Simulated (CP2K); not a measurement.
## Sb: equation of state with PBE

Sb:

```
Sb
1.0
     4.50666    0.00000    0.00000
     2.44723    3.78432    0.00000
     2.44723    1.33179    3.54223
Sb
2
Direct
  0.76651 0.76651 0.76651
  0.23349 0.23349 0.23349
```

| Property | Result |
| --- | --- |
| Program | CP2K 2026.2 |
| Task | equation of state |
| Functional | PBE |
| Potentials or basis | POTENTIAL_UZH Sb GTH-PBE-q5; TZVP-MOLOPT-PBE-GTH basis |
| Density cutoff | 6123 eV |
| k mesh | 8 × 8 × 8 |
| Occupations | fermi-dirac, width 0.05 eV |
| Spin | no spin polarisation |

```
Equilibrium volume                        : 32.18 Å³/atom (rough: see the caveat)
Bulk modulus at fixed shape and positions : 49 GPa (rough)
```

Energy against volume, from the lowest point:
```csv
volume (Å³/atom),energy (meV/atom)
28.393,85.75
28.998,58.21
29.602,36.73
30.206,20.69
30.810,9.54
31.414,2.78
32.018,0.00
```

All runs of the series together: 87 s on 1 thread of Arm Neoverse V2, with other jobs on the host.

Caveat: the minimum lies near or beyond the end of the volumes run; the cell was scaled at fixed shape and fractional positions, which overstates the stiffness of a crystal with free parameters, most of all of layers and chains; the basis of atomic orbitals isn't converged, which shifts pressures, moduli and gaps. Spin-orbit coupling is left out, which matters for the levels of Sb.
